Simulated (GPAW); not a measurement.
# TmMg (Pm-3m) in GPAW: convergence with k mesh

Aim: find how far k mesh must go before the results for TmMg settle, at PBE. This setting moves, with any that are tied to it; all else stays.

Everything below comes from runs of GPAW 26.7.0. Logs are shortened: lines on timing, memory, paths and dates and some standing lists are left out, and cuts for length are marked. The log counts tension as positive stress, the text compression.

### 1 The crystal as given

The structure is cubic, space group Pm-3m (No. 221). Conventional cell: a = 3.749 Å, b = 3.749 Å, c = 3.749 Å, α = 90.00°, β = 90.00°, γ = 90.00°. Tm (site symmetry m-3m) has 8 Mg at 3.25 Å as nearest neighbours. Around Mg (site symmetry m-3m) lie 8 Tm at 3.25 Å.

### 2 With k mesh 2 × 2 × 2

File run.py:

```python
from ase import Atoms
from ase.dft.bandgap import bandgap
from ase.io import write
from ase.units import GPa
from gpaw import GPAW, PW

atoms = Atoms(['Tm', 'Mg'],
              cell=[[3.749, 0.0, 0.0],
                    [0.0, 3.749, 0.0],
                    [0.0, 0.0, 3.749]],
              scaled_positions=[[0.5, 0.5, 0.5],
                                [0.0, 0.0, 0.0]],
              pbc=True)
atoms.set_initial_magnetic_moments([2.0, 0.0])

calc = GPAW(mode=PW(800),
            xc='PBE',
            kpts={'size': (2, 2, 2), 'gamma': True},
            occupations={'name': 'fermi-dirac', 'width': 0.05},
            nbands=31,
            convergence={'density': 1e-05, 'energy': 1e-05},
            maxiter=100,
            txt='gpaw.txt')
atoms.calc = calc
energy = atoms.get_potential_energy()
forces = atoms.get_forces()
stress = atoms.get_stress()
calc.write('gs.gpw')
write('result.traj', atoms)
print(f'Energy: {energy:.6f} eV')
print('Forces (eV/A):')
print(forces.round(4))
print('Stress (GPa):', (stress / GPa).round(3))
print('Moments:', calc.get_magnetic_moments().round(3))
print('Fermi level:', round(calc.get_fermi_level(), 4), 'eV')
print(f'Gap: {bandgap(calc)[0]:.4f} eV, direct: {bandgap(calc, direct=True)[0]:.4f} eV')
```

Potentials or basis: GPAW PAW data sets (gpaw-data 1.2.1), pw.

Started as:

```bash
$ OMP_NUM_THREADS=1 python run.py
```

Wall time 36 s (1 thread of Arm Neoverse V1, shared host); peak memory 0.2 GiB.

Results:

```yaml
Free_energy: -3.4841 eV
Pressure: 1.4 GPa
Band_gap_on_the_k_mesh: none (metal or under the smearing width)
Net_moment: 0.84 μB per cell
Site_moments: Tm +1.24; Mg -0.03 μB
```

### 3 With k mesh 3 × 3 × 3

run.py: that of step 2 with these lines changed.

```diff
@@ -17,3 +17,3 @@
             xc='PBE',
-            kpts={'size': (2, 2, 2), 'gamma': True},
+            kpts={'size': (3, 3, 3), 'gamma': True},
             occupations={'name': 'fermi-dirac', 'width': 0.05},
```

Potentials or basis: GPAW PAW data sets (gpaw-data 1.2.1), pw.

Started as:

```bash
$ OMP_NUM_THREADS=1 python run.py
```

Run time: 35 s. Hardware: 1 thread of Arm Neoverse V1, shared host; peak memory 0.2 GiB.

What came out:

| Quantity | Value |
| --- | --- |
| Free energy | -3.2481 eV |
| Pressure | 2.1 GPa |
| Band gap on the k mesh | none (metal or under the smearing width) |
| Net moment | 1.50 μB per cell |
| Site moments | Tm +1.32; Mg +0.01 μB |

### 4 With k mesh 4 × 4 × 4

run.py: that of step 3 with these lines changed.

```diff
@@ -17,3 +17,3 @@
             xc='PBE',
-            kpts={'size': (3, 3, 3), 'gamma': True},
+            kpts={'size': (4, 4, 4), 'gamma': True},
             occupations={'name': 'fermi-dirac', 'width': 0.05},
```

Started as:

```bash
$ OMP_NUM_THREADS=1 python run.py
```

Run time: 69 s. Hardware: 1 thread of Arm Neoverse V1, shared host; peak memory 0.21 GiB.

The run converged. Its results:

| Item | Value |
| --- | --- |
| Free energy | -3.3200 eV |
| Pressure | 3.4 GPa |
| Band gap on the k mesh | none (metal or under the smearing width) |
| Net moment | 1.05 μB per cell |
| Site moments | Tm +1.18; Mg -0.01 μB |

### 5 With k mesh 5 × 5 × 5

run.py: that of step 4 with these lines changed.

```diff
@@ -17,3 +17,3 @@
             xc='PBE',
-            kpts={'size': (4, 4, 4), 'gamma': True},
+            kpts={'size': (5, 5, 5), 'gamma': True},
             occupations={'name': 'fermi-dirac', 'width': 0.05},
```

Started as:

```bash
$ OMP_NUM_THREADS=1 python run.py
```

Wall time 58 s (1 thread of Arm Neoverse V1, shared host); peak memory 0.21 GiB.

It converged, with:

```yaml
Free_energy: -3.4534 eV
Pressure: 3.6 GPa
Band_gap_on_the_k_mesh: none (metal or under the smearing width)
Net_moment: 1.20 μB per cell
Site_moments: Tm +1.23; Mg -0.00 μB
```

### 6 With k mesh 6 × 6 × 6

run.py: that of step 5 with these lines changed.

```diff
@@ -17,3 +17,3 @@
             xc='PBE',
-            kpts={'size': (5, 5, 5), 'gamma': True},
+            kpts={'size': (6, 6, 6), 'gamma': True},
             occupations={'name': 'fermi-dirac', 'width': 0.05},
```

Potentials or basis: GPAW PAW data sets (gpaw-data 1.2.1), pw.

Started as:

```bash
$ OMP_NUM_THREADS=1 python run.py
```

Wall time 1.8 min (1 thread of Arm Neoverse V1, shared host); peak memory 0.25 GiB.

It converged, with:

```yaml
Free_energy: -3.4294 eV
Pressure: 3.5 GPa
Band_gap_on_the_k_mesh: none (metal or under the smearing width)
Net_moment: 1.19 μB per cell
Site_moments: Tm +1.23; Mg -0.00 μB
```

### 7 With k mesh 7 × 7 × 7

run.py: that of step 6 with these lines changed.

```diff
@@ -17,3 +17,3 @@
             xc='PBE',
-            kpts={'size': (6, 6, 6), 'gamma': True},
+            kpts={'size': (7, 7, 7), 'gamma': True},
             occupations={'name': 'fermi-dirac', 'width': 0.05},
```

Started as:

```bash
$ OMP_NUM_THREADS=1 python run.py
```

Wall time 1.9 min (1 thread of Arm Neoverse V1, shared host); peak memory 0.25 GiB.

It converged, with:

| Item | Value |
| --- | --- |
| Free energy | -3.4284 eV |
| Pressure | 3.6 GPa |
| Band gap on the k mesh | none (metal or under the smearing width) |
| Net moment | 1.20 μB per cell |
| Site moments | Tm +1.23; Mg -0.00 μB |

### 8 With k mesh 8 × 8 × 8

run.py: that of step 7 with these lines changed.

```diff
@@ -17,3 +17,3 @@
             xc='PBE',
-            kpts={'size': (7, 7, 7), 'gamma': True},
+            kpts={'size': (8, 8, 8), 'gamma': True},
             occupations={'name': 'fermi-dirac', 'width': 0.05},
```

Started as:

```bash
$ OMP_NUM_THREADS=1 python run.py
```

Wall time 3 min (1 thread of Arm Neoverse V1, shared host); peak memory 0.3 GiB.

It converged, with:

```
Free energy            : -3.4246 eV
Pressure               : 3.5 GPa
Band gap on the k mesh : none (metal or under the smearing width)
Net moment             : 1.18 μB per cell
Site moments           : Tm +1.23; Mg -0.00 μB
```

### 9 With k mesh 10 × 10 × 10

run.py: that of step 8 with these lines changed.

```diff
@@ -17,3 +17,3 @@
             xc='PBE',
-            kpts={'size': (8, 8, 8), 'gamma': True},
+            kpts={'size': (10, 10, 10), 'gamma': True},
             occupations={'name': 'fermi-dirac', 'width': 0.05},
```

Potentials or basis: GPAW PAW data sets (gpaw-data 1.2.1), pw.

Started as:

```bash
$ OMP_NUM_THREADS=1 python run.py
```

gpaw.txt:

```text
__  _  _
 | _ |_)|_||  |
 |__||  | ||/\| - 26.7.0

Input parameters:
  mode=PW(ecut=800.0),
  convergence={'density': 1e-05, 'energy': 1e-05},
  kpts=MonkhorstPack(size=(10, 10, 10), gamma=True),
  maxiter=100,
  nbands=31,
  occupations=Occupations(name='fermi-dirac', width=0.05),
  xc=XC(name='PBE')

Diagonalizing LCAO Hamiltonian
Converting LCAO to pw mode
   .--------.
  /|        |
 * |        |
 | |        |
 | |   Tm   |
 | .--------.
 |/        /
 Mg-------*

Atoms  # Å, Bohr magnetons
|   | symbol |        x |        y |        z |    initial magnetic moments |
|---|--------|----------|----------|----------|-----------------------------|
| 0 |     Tm | 1.874500 | 1.874500 | 1.874500 | ( 0.0000,  0.0000,  2.0000) |
| 1 |     Mg | 0.000000 | 0.000000 | 0.000000 | ( 0.0000,  0.0000,  0.0000) |

Unit cell  # Å
| periodic |        x |        y |        z |  lengths |    angles |
|----------|----------|----------|----------|----------|-----------|
|      yes | 3.749000 | 0.000000 | 0.000000 | 3.749000 | 90.000000 |
|      yes | 0.000000 | 3.749000 | 0.000000 | 3.749000 | 90.000000 |
|      yes | 0.000000 | 0.000000 | 3.749000 | 3.749000 | 90.000000 |

Number of symmetries: 48
Symmetry operations  # r_c * U_cc + t_c -> r_c
|    | kind |            matrix            |
|----|------|------------------------------|
|  0 |  E   |  1, 0, 0,  0, 1, 0,  0, 0, 1 |
|  1 |  σ   |  1, 0, 0,  0, 1, 0,  0, 0,-1 |
|  2 |  σ   |  1, 0, 0,  0, 0, 1,  0, 1, 0 |
|  3 |  C4  |  1, 0, 0,  0, 0, 1,  0,-1, 0 |
|  4 |  C4  |  1, 0, 0,  0, 0,-1,  0, 1, 0 |
|  5 |  σ   |  1, 0, 0,  0, 0,-1,  0,-1, 0 |
|  6 |  σ   |  1, 0, 0,  0,-1, 0,  0, 0, 1 |
|  7 |  C2  |  1, 0, 0,  0,-1, 0,  0, 0,-1 |
|  8 |  σ   |  0, 1, 0,  1, 0, 0,  0, 0, 1 |
|  9 |  C2  |  0, 1, 0,  1, 0, 0,  0, 0,-1 |
| 10 |  C3  |  0, 1, 0,  0, 0, 1,  1, 0, 0 |
| 11 |  S6  |  0, 1, 0,  0, 0, 1, -1, 0, 0 |
| 12 |  S6  |  0, 1, 0,  0, 0,-1,  1, 0, 0 |
| 13 |  C3  |  0, 1, 0,  0, 0,-1, -1, 0, 0 |
| 14 |  C4  |  0, 1, 0, -1, 0, 0,  0, 0, 1 |
| 15 |  S4  |  0, 1, 0, -1, 0, 0,  0, 0,-1 |
| 16 |  C3  |  0, 0, 1,  1, 0, 0,  0, 1, 0 |
| 17 |  S6  |  0, 0, 1,  1, 0, 0,  0,-1, 0 |
| 18 |  σ   |  0, 0, 1,  0, 1, 0,  1, 0, 0 |
| 19 |  C4  |  0, 0, 1,  0, 1, 0, -1, 0, 0 |
| 20 |  C2  |  0, 0, 1,  0,-1, 0,  1, 0, 0 |
| 21 |  S4  |  0, 0, 1,  0,-1, 0, -1, 0, 0 |
| 22 |  S6  |  0, 0, 1, -1, 0, 0,  0, 1, 0 |
| 23 |  C3  |  0, 0, 1, -1, 0, 0,  0,-1, 0 |
| 24 |  S6  |  0, 0,-1,  1, 0, 0,  0, 1, 0 |
| 25 |  C3  |  0, 0,-1,  1, 0, 0,  0,-1, 0 |
| 26 |  C4  |  0, 0,-1,  0, 1, 0,  1, 0, 0 |
| 27 |  σ   |  0, 0,-1,  0, 1, 0, -1, 0, 0 |
| 28 |  S4  |  0, 0,-1,  0,-1, 0,  1, 0, 0 |
| 29 |  C2  |  0, 0,-1,  0,-1, 0, -1, 0, 0 |
| 30 |  C3  |  0, 0,-1, -1, 0, 0,  0, 1, 0 |
| 31 |  S6  |  0, 0,-1, -1, 0, 0,  0,-1, 0 |
| 32 |  C4  |  0,-1, 0,  1, 0, 0,  0, 0, 1 |
| 33 |  S4  |  0,-1, 0,  1, 0, 0,  0, 0,-1 |
| 34 |  S6  |  0,-1, 0,  0, 0, 1,  1, 0, 0 |
| 35 |  C3  |  0,-1, 0,  0, 0, 1, -1, 0, 0 |
| 36 |  C3  |  0,-1, 0,  0, 0,-1,  1, 0, 0 |
| 37 |  S6  |  0,-1, 0,  0, 0,-1, -1, 0, 0 |
| 38 |  σ   |  0,-1, 0, -1, 0, 0,  0, 0, 1 |
| 39 |  C2  |  0,-1, 0, -1, 0, 0,  0, 0,-1 |
| 40 |  σ   | -1, 0, 0,  0, 1, 0,  0, 0, 1 |
| 41 |  C2  | -1, 0, 0,  0, 1, 0,  0, 0,-1 |
[... 100 lines left out ...]
    |   3p |  0.000 |      -1.330 |    1.085 |
    |    d |        |       0.000 |    1.037 |

    Using partial waves for Mg as LCAO basis

Reference energy: -374637.839536  # eV

eigensolver:
  PPCG
  Converge bands: occupied
  niter=2

density mixing:
  MSR1-Mixer
  Pratt-step length: 0.05
  Maximum mixing coefficient: 0.75
  Old densities: 10
  SVD Regularization: 0.005
  Good broyden scale: 1.0
  Trust region scale: 1.0
  Backstep threshold: 4.0
  History deletion threshold: 6.0
  Fourier metric: weight=20.0, sigma=0.015

occupation numbers:
  Fermi-Dirac:
    width: 0.0500  # eV

poisson solver:
  ecut: 6400.0  # eV

xc functional:
  name: PBE with 2 nearest neighbor stencil

convergence criteria:
- Maximum integral of absolute [dens]ity change: 1e-05 electrons / valence electron
- Maximum [total energy] change in last 3 cyles: 1e-05 eV / valence electron
- Maximum integral of absolute [eigenst]ate change: 4e-08 eV^2 / valence electron
maximum number of iterations: 100

SCF iterations
|iter     | |      energy | eigst |  dens |  magmom |
|---------|-|-------------|-------|-------|---------|
|iter:   1| |  -14.017585 | +0.04 |       |  +1.8324|
|iter:   2| |   -9.097174 | -1.50 | -0.78 |  +1.7491|
|iter:   3| |  -79.741572 | -0.17 | -0.83 |  +0.8377|
|iter:   4| |   -4.731121 | +0.19 | -0.15 |  +1.0436|
|iter:   5| |   -3.760362 | -1.36 | -0.76 |  +1.2980|
|iter:   6| |   -5.033152 | -1.45 | -1.10 |  +1.0049|
|iter:   7| |   -3.656245 | -1.38 | -0.74 |  +1.2297|
|iter:   8| |   -3.371917 | -2.38 | -1.18 |  +1.1000|
|iter:   9| |   -3.357879 | -3.39 | -1.49 |  +1.1179|
|iter:  10| |   -3.354970 | -4.57 | -2.05 |  +1.0871|
|iter:  11| |   -3.356548 | -4.86 | -2.18 |  +1.0594|
|iter:  12| |   -3.357884 | -4.05 | -2.30 |  +1.0210|
|iter:  13| |   -3.358999 | -4.25 | -2.04 |  +1.0838|
|iter:  14| |   -3.360341 | -4.69 | -2.44 |  +1.1409|
|iter:  15| |   -3.360278 | -6.06 | -2.87 |  +1.1546|
|iter:  16| |   -3.359988 | -6.07 | -3.09 |  +1.1726|
|iter:  17| |   -3.360064c| -6.93 | -3.45 |  +1.1785|
|iter:  18| |   -3.360045c| -7.40c| -3.91 |  +1.1807|
|iter:  19| |   -3.360050c| -8.47c| -4.47 |  +1.1818|
|iter:  20| |   -3.360052c| -8.17c| -4.80 |  +1.1819|
|iter:  21| |   -3.360053c| -8.98c| -5.34c|  +1.1820|

Converged in 21 steps
Energy contributions relative to reference atoms: (reference = -374637.839536)

Energy contributions:
  Kinetic:         -36.901920
  Coulomb:          36.734448
  Zero:              0.438269
  External:          0.000000
  Xc:               -3.562644
  Entropy:          -0.136411
  Spinorbit:         0.000000
  ----------------------------
  Free energy:      -3.428258
  Extrapolated:     -3.360053

dipole moment: (-5.409265, -5.409265, -5.409265)  # |e|*Ang

Total magnetic moment: (0.000000, 0.000000, 1.181956)

Local magnetic moments
|        x |        y |         z |
|----------|----------|-----------|
| 0.000000 | 0.000000 |  1.226803 |  # Tm   0
| 0.000000 | 0.000000 | -0.003535 |  # Mg   1

Fermi level: 6.100
Eigenvalues  # (at kpt = [0.000, 0.000, 0.000])
| band index |      eig [eV] | occ [0-1] |      eig [eV] | occ [0-1] |
|------------|---------------|-----------|---------------|-----------|
|          0 |       -69.448 |     1.000 |       -69.450 |     1.000 |
|        ... |               |           |               |           |
|          8 |         0.064 |     1.000 |         0.051 |     1.000 |
|          9 |         5.022 |     1.000 |         5.975 |     0.924 |
|         10 |         5.022 |     1.000 |         5.975 |     0.924 |
|         11 |         5.022 |     1.000 |         5.975 |     0.924 |
|         12 |         5.058 |     1.000 |         5.995 |     0.892 |
|         13 |         5.058 |     1.000 |         5.995 |     0.892 |
[... 8 lines left out ...]
|         22 |        11.180 |     0.000 |        11.291 |     0.000 |
|         23 |        11.180 |     0.000 |        11.291 |     0.000 |
|        ... |               |           |               |           |
|         30 |        22.805 |     0.000 |        22.826 |     0.000 |

No gap
No difference between direct/indirect transitions

Forces  # eV/Ang
|        x |        y |       z |
|----------|----------|---------|
| -0.00000 | -0.00000 | 0.00000 |  # Tm   0
|  0.00000 |  0.00000 | 0.00000 |  # Mg   1

Stress tensor  # eV/Ang^3
|         x |         y |         z |
|-----------|-----------|-----------|
| -0.022122 |  0.000000 |  0.000000 |
|  0.000000 | -0.022122 |  0.000000 |
|  0.000000 |  0.000000 | -0.022122 |

# Writing to gs.gpw (mode='')
```

stdout:

```text
Energy: -3.360053 eV
Forces (eV/A):
[[-0. -0.  0.]
 [ 0.  0.  0.]]
Stress (GPa): [-3.544 -3.544 -3.544  0.     0.     0.   ]
Moments: [ 1.227 -0.004]
Fermi level: 6.1003 eV
Gap: 0.0000 eV, direct: 0.0000 eV
```

Run time: 4.9 min. Hardware: 1 thread of Arm Neoverse V1, shared host; peak memory 0.37 GiB.

Results:

- Free energy: -3.4283 eV
- Pressure: 3.5 GPa
- Band gap on the k mesh: none (metal or under the smearing width)
- Net moment: 1.18 μB per cell
- Site moments: Tm +1.23; Mg -0.00 μB

### 10 Summary

| k mesh | energy less the tightest run, at zero smearing (meV/atom) | pressure (GPa) | largest site moment (μB) | SCF cycles | CPU time (s) | peak memory (GiB) |
| --- | --- | --- | --- | --- | --- | --- |
| 2 × 2 × 2 | -28.81 | 1.37 | 1.24 | 26 | 36 | 0.2 |
| 3 × 3 × 3 | 88.81 | 2.13 | 1.32 | 25 | 35 | 0.2 |
| 4 × 4 × 4 | 51.87 | 3.43 | 1.18 | 25 | 69 | 0.21 |
| 5 × 5 × 5 | -12.70 | 3.63 | 1.23 | 20 | 58 | 0.21 |
| 6 × 6 × 6 | -0.82 | 3.53 | 1.23 | 21 | 110 | 0.25 |
| 7 × 7 × 7 | -0.01 | 3.61 | 1.23 | 21 | 110 | 0.25 |
| 8 × 8 × 8 | 1.61 | 3.51 | 1.23 | 20 | 180 | 0.3 |
| 10 × 10 × 10 | 0.00 | 3.54 | 1.23 | 21 | 300 | 0.37 |

Against the tightest run, the pressure stays within 0.1 GPa from 5 × 5 × 5 on; the largest site moment stays within 0.02 μB from 5 × 5 × 5 on. Not settled before the last step: the energy (to 1 meV/atom). Meshes of other sizes hit other points, so gaps and Fermi surfaces needn't settle smoothly. The tightest run that finished is the yardstick and may itself not be fully converged.

Caveats: one-centre terms of the f shell are cut off; the magnetic or orbital state may not be the lowest; spin-orbit coupling is left out, which moves the levels of the heavy elements; without U or exact exchange the f levels are misplaced, which can close gaps and shift moments and volumes.
